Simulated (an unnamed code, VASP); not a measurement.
# Si54C55 (start site: C_i (4-fold void)): VASP beside the unnamed code, part 2 of 2

Wanted: the spread between two codes on one cell, functional and k mesh. Of the first pair: The structure shown is the start of the unnamed-code relaxation below; VASP solves that cell, so the two are compared at the walk's first step.

VASP 6.6.1 and the unnamed code.

So far: Starting point; the unnamed code: relaxation, r2SCAN.

### Step 3. VASP: single point, r2SCAN, start cell, pair 1

Level of this step: r2SCAN, spin-polarised from a ferromagnetic start; plane waves and PAW (Si, C) (VASP).

The same cell, functional and mesh now go to VASP, with its own data sets.

Lines of VASP's logs that name or quote its potential files are left out.

The input, INCAR:

```
SYSTEM = Si54C55
PREC = Accurate
ENCUT = 580
EDIFF = 1E-06
NELM = 200
ISMEAR = 0
SIGMA = 0.01
LREAL = Auto
ALGO = Normal
METAGGA = R2SCAN
LASPH = .TRUE.
NELECT = 439
NBANDS = 295
ISPIN = 2
MAGMOM = 0 0 0 0 0 0 0 0 0 0 0 0 0 0 0 0 0 0 0 0 0 0 0 0 0 0 0 0.01 0 0 0 0 0 0 0 0 0 0 0 0 0 0.01 0 0 0 0.01 0 0 0 -0 0 0 0 0.01 0 0 -0 0 -0 0.01 0 0 0 0 0 0 -0 -0 0 0 0 0 0 0 0 0 0 0 0 0 -0 0.05 0 0 0 -0 0 0 0 0 0 0 0 0 0 0 0 0 0 0 0 0 0.01 0 0 0 -0 0.08 0.26
LORBIT = 11
LWAVE = .FALSE.
LCHARG = .FALSE.
ISIF = 2
ISYM = 0
NUPDOWN = 1
GGA_COMPAT = .FALSE.
LMIXTAU = .TRUE.
```

The input, POSCAR:

```
Si54C55
1.0
    9.2359949282      0.0000000000      0.0000000000
   -4.6179974641      7.9986062370      0.0000000000
    0.0000000000      0.0000000000     15.1078644027
Si C
54 55
Direct
    0.1059702888      0.2215464729      0.8344698274
    0.2188547739      0.1115495592      0.3305173297
[... 1 atom line left out ...]
    0.1149547184      0.2232325167      0.1690508289
[... 1 atom line left out ...]
    0.0049222648      0.0008930306      0.0015232859
[... 1 atom line left out ...]
    0.2221685043      0.4408084228      0.3305188521
[... 1 atom line left out ...]
    0.1099634651      0.5572250800      0.1694510840
[... 5 atom lines left out ...]
    0.1149956009      0.8898356525      0.1639804895
[... 1 atom line left out ...]
    0.0022198593      0.6699966021      0.9969422281
[... 3 atom lines left out ...]
    0.4433953516      0.2163955755      0.1661294365
[... 2 atom lines left out ...]
    0.4408694950      0.5560967584      0.8352970786
    0.5520329824      0.4413016337      0.3303850807
[... 1 atom line left out ...]
    0.4409706898      0.5519600377      0.1690069445
[... 1 atom line left out ...]
    0.3389294999      0.3369824592      0.0011023793
[... 1 atom line left out ...]
    0.5594677597      0.7833268465      0.3316296643
[... 1 atom line left out ...]
    0.4395046122      0.8882615032      0.1681875699
[... 1 atom line left out ...]
    0.3360393912      0.6648648330      0.0019986013
[... 1 atom line left out ...]
    0.8830433153      0.1082288557      0.3341576854
[... 1 atom line left out ...]
    0.7760247368      0.2243555873      0.1639114526
[... 1 atom line left out ...]
    0.6699767248      0.0034154700      0.0023154561
    0.7731795664      0.5557195677      0.8313243133
    0.8876348056      0.4420802694      0.3299220106
[... 1 atom line left out ...]
    0.7821837657      0.5606634290      0.1680365227
[... 1 atom line left out ...]
    0.6700844511      0.3331856727      0.9971944809
    0.7758528397      0.8853529965      0.8357129548
    0.8929948063      0.7808831708      0.3353965766
[... 1 atom line left out ...]
    0.7829389184      0.8944552073      0.1661076598
[... 1 atom line left out ...]
    0.6641536696      0.6627495895      0.0022793160
[... 9 atom lines left out ...]
    0.2214801299      0.4416596961      0.2050604849
[... 1 atom line left out ...]
    0.1085558364      0.5592158018      0.0416293119
    0.9948688603      0.6640925735      0.8762571365
[... 2 atom lines left out ...]
    0.2270877896      0.7772524132      0.2090198135
[... 1 atom line left out ...]
    0.1063205508      0.8891750374      0.0401745729
[... 3 atom lines left out ...]
    0.5558707314      0.1161029775      0.2094767940
[... 1 atom line left out ...]
    0.4408972748      0.2196391406      0.0442082337
[... 3 atom lines left out ...]
    0.5541648904      0.4397997471      0.2101371786
[... 1 atom line left out ...]
    0.4427103242      0.5500984634      0.0400331234
[... 3 atom lines left out ...]
    0.5556510916      0.7828440124      0.2067564228
[... 1 atom line left out ...]
    0.4472359416      0.8951219485      0.0416823307
[... 3 atom lines left out ...]
    0.8879270515      0.1052825924      0.2080740809
[... 1 atom line left out ...]
    0.7722801311      0.2169025388      0.0414233265
[... 3 atom lines left out ...]
    0.8910802538      0.4474458292      0.2108689167
[... 1 atom line left out ...]
    0.7833903635      0.5569534076      0.0427040502
    0.6677127801      0.6690878187      0.8774165327
    0.6633302438      0.6643809987      0.3715938170
[... 1 atom line left out ...]
    0.8835858467      0.7762603654      0.2063874759
[... 1 atom line left out ...]
    0.7817794864      0.8918416270      0.0390535012
    0.6722690298      0.6709562693      0.1257652273
```

The input, KPOINTS:

```
Points of the shifted mesh
1
Reciprocal
 0.2500000000  0.2500000000  0.2500000000 1
```

PAW data sets: Si and C (PBE family, release 64).

The run is started by

```console
export OMP_NUM_THREADS=3
mpirun -np 1 vasp_std
```

Numbers of over 12 decimals in the logs are rounded to 6 here.

The program printed:

```text
[banner, memory and clock lines left out]
running    1 mpi-ranks, on    1 nodes
[...]
Offloading initialized ...    1 GPUs detected
[...]
|                                                                             |
|               ----> ADVICE to this user running VASP <----                  |
|                                                                             |
|     You enforced a specific xc type in the INCAR file but a different       |
|     [... a line on the potential file left out ...]
|     I HOPE YOU KNOW WHAT YOU ARE DOING!                                     |
|                                                                             |

 LDA part: xc-table for (None), standard interpolation
 POSCAR, INCAR and KPOINTS ok, starting setup
[...]
entering main loop
       N       E                     dE             d eps       ncg     rms          rms(c)
DAV:   1     0.131012700071E+04    0.13101E+04   -0.22205E+05  1180   0.152E+03
DAV:   2    -0.100726206351E+04   -0.23174E+04   -0.21994E+04  1434   0.261E+02
DAV:   3    -0.117616324670E+04   -0.16890E+03   -0.16686E+03  1448   0.647E+01
DAV:   4    -0.118022900503E+04   -0.40658E+01   -0.40457E+01  1432   0.107E+01
DAV:   5    -0.118033964085E+04   -0.11064E+00   -0.11042E+00  1432   0.170E+00BRMIX: very serious problems
 the old and the new charge density differ
 old charge density:   436.00000 new  439.00000
    0.688E+01
DAV:   6    -0.101091891236E+04    0.16942E+03   -0.31284E+02  1400   0.240E+01    0.388E+01
DAV:   7    -0.101623745843E+04   -0.53185E+01   -0.11322E+02  1480   0.169E+01    0.229E+01
DAV:   8    -0.101154747501E+04    0.46900E+01   -0.30076E+01  1368   0.109E+01    0.108E+01
DAV:   9    -0.101358709272E+04   -0.20396E+01   -0.27777E+01  1440   0.828E+00    0.868E+00
[...]
DAV:  25    -0.101217525646E+04   -0.50750E-05   -0.49483E-05  1432   0.983E-03    0.853E-03
DAV:  26    -0.101217525809E+04   -0.16248E-05   -0.52114E-06  1112   0.423E-03    0.583E-03
DAV:  27    -0.101217525726E+04    0.82998E-06   -0.29304E-06  1000   0.409E-03
   1 F= -.10121753E+04 E0= -.10121753E+04  d E =-.195773E-18  mag=     1.0000
```

From OUTCAR (step 3):

```text
  energy  without entropy=    -1012.1752572594  energy(sigma->0) =    -1012.17525726

 magnetization (x)
# of ion       s       p       d       tot
------------------------------------------
    1       -0.001  -0.002   0.000  -0.003
    2       -0.000  -0.001   0.000  -0.001
    3       -0.001  -0.006   0.000  -0.007
    4       -0.000  -0.003   0.000  -0.003
    5       -0.000  -0.003   0.000  -0.003
    6        0.000   0.002   0.000   0.002
[...]
107       -0.002   0.002   0.000  -0.000
  108        0.014   0.050   0.000   0.064
  109        0.044   0.685   0.000   0.730
--------------------------------------------------
tot          0.062   1.013   0.000   1.075
```

The run ends at a pressure of 7.34 GPa, with forces up to 4.7 eV/Å.

### Step 4. Side by side

Known differences besides the potentials themselves: VASP starts from the moments at which the unnamed code ended; VASP keeps PBE cores, the unnamed code makes them for the functional; fixed occupations in the unnamed code, narrow Gaussian smearing in VASP; the cutoff is 500 eV in the unnamed code and 580 eV in VASP (PREC = Accurate, projectors in real space). Total energies have different zeros and are not compared.

Forces on 9 of the 109 atoms, those with the largest forces and the largest differences (eV/Å; atoms numbered as in POSCAR):

```csv
atom,"unnamed code x, y, z","VASP x, y, z"
Si1,"1.819, 0.198, -1.212","1.811, 0.199, -1.206"
Si28,"1.573, 1.223, -1.043","1.555, 1.215, -1.041"
Si32,"-0.846, -1.777, -0.684","-0.843, -1.761, -0.682"
Si52,"-0.983, -1.277, -0.746","-0.980, -1.260, -0.740"
C84,"-2.189, 0.174, -0.354","-2.189, 0.167, -0.362"
C94,"-0.724, 2.279, 0.439","-0.722, 2.270, 0.435"
C102,"1.450, -1.700, -1.791","1.458, -1.701, -1.797"
C106,"3.277, 1.945, 2.722","3.280, 1.942, 2.723"
C108,"-0.375, 2.089, -1.138","-0.376, 2.096, -1.141"
```

The forces differ by 4.9 meV/Å r.m.s., which is 0.5 % of the r.m.s. force of 0.925 eV/Å (both taken over all components). Moments aren't recorded for both runs of this pair, so they may hold unlike magnetic states. The cell carries a charge of -3 e against a uniform background, so its pressure also hangs on how the neutralising background is counted, and in a defect's cell a gap may be the spacing between its levels.

### Step 5. The unnamed code: relaxation, r2SCAN

This run makes the geometry at which the two programs are then compared.

The structure compared here is the end of the unnamed-code relaxation.

This is the run of step 2 again, met here at its other cell.

### Step 6. VASP: single point, r2SCAN, relaxed atoms in a fixed cell, pair 2

The same cell, functional and mesh now go to VASP, with its own data sets.

INCAR is that of step 3.

The input, POSCAR:

```
Si54C55
1.0
    9.2359949308     -0.0000000029      0.0000000000
   -4.6179974629      7.9986062407      0.0000000000
    0.0000000000      0.0000000000     15.1078644000
Si C
54 55
Direct
    0.1099447317      0.2185939773      0.8329408601
    0.2224266478      0.1134804316      0.3322738561
[... 1 atom line left out ...]
    0.1116311808      0.2242166681      0.1669287786
[... 1 atom line left out ...]
    0.9972181619      0.9963112597      0.0000817506
[... 1 atom line left out ...]
    0.2228375229      0.4464873815      0.3316452207
[... 1 atom line left out ...]
    0.1115139794      0.5559832349      0.1664129315
[... 5 atom lines left out ...]
    0.1144899871      0.8916612264      0.1688680584
[... 1 atom line left out ...]
    0.0005639027      0.6619558824      0.9981946540
[... 3 atom lines left out ...]
    0.4470492371      0.2270191308      0.1670006556
[... 2 atom lines left out ...]
    0.4441559491      0.5530631039      0.8341176542
    0.5560180145      0.4462546886      0.3329887221
[... 1 atom line left out ...]
    0.4565389146      0.5695209456      0.1623612432
[... 1 atom line left out ...]
    0.3273282444      0.3273738288      0.9979956828
[... 1 atom line left out ...]
    0.5526859442      0.7818091000      0.3365032181
[... 1 atom line left out ...]
    0.4437559529      0.8923903034      0.1687308635
[... 1 atom line left out ...]
    0.3291778889      0.6622243053      0.9979194351
[... 1 atom line left out ...]
    0.8891605455      0.1129713106      0.3329777082
[... 1 atom line left out ...]
    0.7790038244      0.2238119205      0.1667704857
[... 1 atom line left out ...]
    0.6662778661      0.9964155963      0.9999760774
    0.7768126638      0.5528090388      0.8339499670
    0.8890119489      0.4463326960      0.3316414614
[... 1 atom line left out ...]
    0.7795712017      0.5687056479      0.1625352827
[... 1 atom line left out ...]
    0.6676879723      0.3268374644      0.9981793265
    0.7759547060      0.8843354087      0.8348033684
    0.8942834068      0.7815193659      0.3365731099
[... 1 atom line left out ...]
    0.7729854634      0.8793801501      0.1720965965
[... 1 atom line left out ...]
    0.6605991513      0.6537295992      0.0045006158
[... 3 atom lines left out ...]
    0.2249044878      0.1152427853      0.2075938545
[... 1 atom line left out ...]
    0.1082971403      0.2170886641      0.0417361684
[... 3 atom lines left out ...]
    0.2248237794      0.4478248507      0.2075327048
[... 5 atom lines left out ...]
    0.2223531544      0.7787984041      0.2081194477
[... 1 atom line left out ...]
    0.1091683124      0.8854228932      0.0419306045
[... 3 atom lines left out ...]
    0.5562101396      0.1155274316      0.2077947683
[... 1 atom line left out ...]
    0.4441890008      0.2210305934      0.0408118627
[... 3 atom lines left out ...]
    0.5529111802      0.4394988342      0.2123869611
[... 1 atom line left out ...]
    0.4229767651      0.5420618853      0.0318000349
[... 3 atom lines left out ...]
    0.5458467234      0.7907769556      0.2185002866
[... 1 atom line left out ...]
    0.4428266371      0.8859187101      0.0418061774
[... 3 atom lines left out ...]
    0.8889711455      0.1121647334      0.2090767600
[... 1 atom line left out ...]
    0.7761883600      0.2168756437      0.0415488721
[... 3 atom lines left out ...]
    0.8894816717      0.4469511516      0.2074964121
[... 1 atom line left out ...]
    0.7854504467      0.5417086921      0.0327899716
    0.6655962174      0.6621955109      0.8737313512
    0.6671481984      0.6697884056      0.3762106524
[... 1 atom line left out ...]
    0.9108717777      0.7904346817      0.2189388602
[... 1 atom line left out ...]
    0.7804829931      0.8948272492      0.0363999984
    0.6716466680      0.6771999855      0.1230004177
```

KPOINTS is that of step 3.

The program printed:

```text
[banner, memory and clock lines left out]
running    1 mpi-ranks, on    1 nodes
[...]
Offloading initialized ...    1 GPUs detected
[...]
[... a notice as in an earlier step ...]

 LDA part: xc-table for (None), standard interpolation
 POSCAR, INCAR and KPOINTS ok, starting setup
[...]
entering main loop
       N       E                     dE             d eps       ncg     rms          rms(c)
DAV:   1     0.130685405234E+04    0.13069E+04   -0.22207E+05  1180   0.152E+03
DAV:   2    -0.101655797670E+04   -0.23234E+04   -0.22003E+04  1450   0.261E+02
DAV:   3    -0.118211515040E+04   -0.16556E+03   -0.16375E+03  1432   0.646E+01
DAV:   4    -0.118602776376E+04   -0.39126E+01   -0.38955E+01  1448   0.106E+01
DAV:   5    -0.118612106741E+04   -0.93304E-01   -0.93149E-01  1424   0.162E+00BRMIX: very serious problems
 the old and the new charge density differ
 old charge density:   436.00000 new  439.00000
    0.687E+01
DAV:   6    -0.101425984065E+04    0.17186E+03   -0.25565E+02  1376   0.229E+01    0.383E+01
DAV:   7    -0.101739740203E+04   -0.31376E+01   -0.53523E+01  1432   0.105E+01    0.176E+01
DAV:   8    -0.101841751041E+04   -0.10201E+01   -0.29055E+01  1520   0.860E+00    0.897E+00
DAV:   9    -0.101792872678E+04    0.48878E+00   -0.38452E+00  1368   0.411E+00    0.405E+00
[...]
DAV:  20    -0.101745392286E+04   -0.34820E-05   -0.35213E-05  1368   0.110E-02    0.905E-03
DAV:  21    -0.101745392494E+04   -0.20767E-05   -0.36742E-06  1096   0.353E-03    0.903E-03
DAV:  22    -0.101745392461E+04    0.32466E-06   -0.17474E-06   928   0.333E-03
   1 F= -.10174539E+04 E0= -.10174539E+04  d E =-.473945E-21  mag=     0.9997
```

Hardware: 1 × NVIDIA H100 80GB HBM3 (shared with other runs) with 1 MPI rank × 3 threads of AMD EPYC 7R13 (Zen 3), shared host.

OUTCAR, selected parts (step 6):

```text
  energy  without entropy=    -1017.4539246127  energy(sigma->0) =    -1017.45392461

 magnetization (x)
# of ion       s       p       d       tot
------------------------------------------
    1        0.000   0.000   0.000   0.000
    2        0.000  -0.000   0.000   0.000
    3        0.000   0.000   0.000   0.000
    4        0.000  -0.000   0.000  -0.000
    5        0.000   0.000   0.000   0.001
    6       -0.000   0.004   0.000   0.004
[...]
107       -0.000  -0.000   0.000  -0.000
  108        0.020   0.055   0.000   0.075
  109        0.019   0.237   0.000   0.256
--------------------------------------------------
tot          0.081   0.445   0.000   0.526
```

The run ends at a pressure of 7.13 GPa, with forces up to 0.023 eV/Å.

### Step 7. Differences

What differs besides the data sets and the points named for the pairs above, as far as they apply: site moments are counted in spheres of each program's own size. Total energies have different zeros and are not compared.

Both answers:

```csv
quantity,unnamed code,VASP,difference
"total moment, fixed by the input (μB)",1.00,1.00,0.00
moment on C109 (μB),0.26,0.26,0.00
moment on C108 (μB),0.08,0.07,+0.01
moment on C82 (μB),0.05,0.05,0.00
```

The largest component of a force difference here is 20 meV/Å. The cell carries a charge of -3 e against a uniform background, so its pressure also hangs on how the neutralising background is counted, and in a defect's cell a gap may be the spacing between its levels.

### Step 8. Outcome

```yaml
r_m_s_force_difference_single_point_r2scan_start_cell_pair_1: 0.52 % of the r.m.s. force
difference_in_moment_on_c108_single_point_r2scan_relaxed_atoms_in_a_fixed_cell_pair_2: 0.0060 μB
```

What this shows: The r.m.s. force difference is 0.52 % of the r.m.s. force (single point, r2SCAN, start cell, pair 1), within the 3 % picked in this series as the mark of a large difference. The single point, r2SCAN, relaxed atoms in a fixed cell, pair 2 pair compares unlike magnetic states, so its differences don't measure the programs. How closely two codes agree says nothing of how well the functional describes the real material.

[Lines on the potential files, build, host, timing and source positions are cut from VASP's logs without a mark.]

[Logs are printed without paths, hosts, clocks, repeated set-up lines and the standing remarks that a program may print on its own settings, such as how far it seeks lower states.]

[Hosts, paths, dates, database ids (printed as entryN), source tags and the programs' standing remarks are cut or masked in the printed files.]

[VASP runs that did not converge can be left out without a line of their own.]
